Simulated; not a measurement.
# SCF settings study, YbSb

We look at YbSb: a measured crystal structure (space group Fm-3m), with 2 atoms per cell. Source: COD entry 1539153; it may be a high-temperature, high-pressure or metastable form.

```xyz
2
Lattice="0.0000 3.0400 3.0400 3.0400 0.0000 3.0400 3.0400 3.0400 0.0000" Properties=species:S:1:pos:R:3 pbc="T T T"
Yb    3.0400    3.0400    3.0400
Sb    0.0000    0.0000    0.0000
```

Numbers behind element symbols give the atom's place in this list.

Theory: DFT, PBE, PAW, plane waves, scalar-relativistic.

```
Plane-wave cutoff : 420 eV
k-point mesh      : 9×9×9 (Γ-centred)
Occupations       : Fermi–Dirac smearing, 0.05 eV
Valence electrons : 39
Spin              : collinear, starting moments Yb1 1.00 μB
```

Moments by site are taken inside atomic spheres; the rest lies between them.

The starting density is a sum of atomic densities. β is the mixing step of the charge; the magnetisation has a step of its own, which the program sets unless it is named.

Spin–orbit coupling is left out, so orbital moments of the f shell are missing. A semilocal functional without U tends to delocalise d and f electrons. The cell's symmetry can hold the f shell in a filling that isn't the lowest. With one magnetic atom in the cell its copies can only be parallel; orders in a larger cell may lie lower. Only one magnetic start was run, with no search, so the state need not be the lowest.

The run was started with:
```sh
dft run input.yaml --threads 2 --pin off --max-ram 5120MiB --backend cpu --events-out ev --progress --plain --runs-dir out
```

Machine: 2 threads of Intel(R) Xeon(R) 6975P-C (Granite Rapids) (shared host).

One run per row. The search for lower states is off throughout, and rows that name a mixer don't switch to direct minimisation unless they say so. “A, then B” is a new run with the settings A changed by B. Counts include iterations that the program adds to test a close or to solve more bands, and some failed runs stop two short of their limit.

| settings | iteration limit | outcome | wall time (s) | result against the default run |
| --- | --- | --- | --- | --- |
| default SCF settings | default | converged in 27 iterations | 7 | reference |
| linear mixing, β 0.2, no preconditioner | 60 | not converged after 60 iterations | 11 | cycles |
| linear mixing, β 0.2, no preconditioner, then Kerker preconditioner added | 60 | not converged after 60 iterations | 10 | cycles |
| linear mixing, β 0.2, no preconditioner, then β raised to 0.5 | 60 | not converged after 60 iterations | 55 | cycles |
| linear mixing, β 0.2, no preconditioner, then mixing history raised to 8 | 60 | converged in 31 iterations | 4.7 | the same free energy |
| linear mixing, β 0.2, no preconditioner, then β lowered to 0.05 | 60 | not converged after 60 iterations | 5.2 | slow |
| Fermi–Dirac smearing, width 0.3 eV | 60 | converged in 25 iterations | 5.1 | free energy shifted by -252 meV/atom, zero-width estimate shifted by -45.9 meV/atom, pressure 4.5 GPa against 3.9 |
| cutoff 700 eV | default | converged in 27 iterations | 8.8 | free energy shifted by -1.2 meV/atom |
| one k-point (Gamma), no switch to direct minimisation | 60 | converged in 23 iterations | 0.68 | free energy shifted by +6462 meV/atom, pressure 27.1 GPa against 3.9, moments Yb1 1.20, Sb2 1.72 μB against Yb1 0.00 |
| 0 bands beyond the filled ones | 60 | input refused | 0.08 | inconsistent input (scf.n_extra_bands, scf.occupations.method): n_bands = 20 leaves no empty band above the 20 bands per channel that the deck's 39 electrons occupy, [...] |
| 0 bands beyond the filled ones, then 12 bands beyond the filled ones | 60 | converged in 34 iterations | 5.1 | the same free energy |
| linear mixing, β 0.7, Kerker | 60 | not converged after 60 iterations | 24 | cycles |
| linear mixing, β 0.7, Kerker, then a switch to direct minimisation allowed after 20 iterations, with a limit of 60 | 60 | converged in 58 iterations | 49 | the same free energy |
| linear mixing, β 0.7, Kerker, then mixing history raised to 8 | 60 | converged in 31 iterations | 5.3 | the same free energy |
| linear mixing, β 0.7, Kerker, then preconditioner removed | 60 | not converged after 60 iterations | 67 | cycles |
| linear mixing, β 0.7, Kerker, then β lowered to 0.175 | 60 | not converged after 60 iterations | 7.2 | cycles |
| 1 band beyond the filled ones | 60 | converged in 26 iterations | 4.1 | the same free energy |
| Gaussian smearing, width 0.3 eV | 60 | converged in 38 iterations | 6.2 | free energy shifted by -33.8 meV/atom, zero-width estimate shifted by -0.3 meV/atom, pressure 4.1 GPa against 3.9 |
| Gaussian smearing, width 0.05 eV | 60 | converged in 27 iterations | 4.2 | free energy shifted by +7.1 meV/atom, zero-width estimate shifted by +0.1 meV/atom, moments Yb1 0.09 μB against Yb1 0.00 |

With the default settings (MSR1 mixing, preconditioner Kerker) the run converges, non-magnetic, no gap on the k-mesh. At the default threshold and band count the same state takes 27 iterations at best (“default SCF settings”) and 58 at worst (“linear mixing, β 0.7, Kerker, then a switch to direct minimisation allowed after 20 iterations, with a limit of 60”). 8 of 19 runs gave no result.
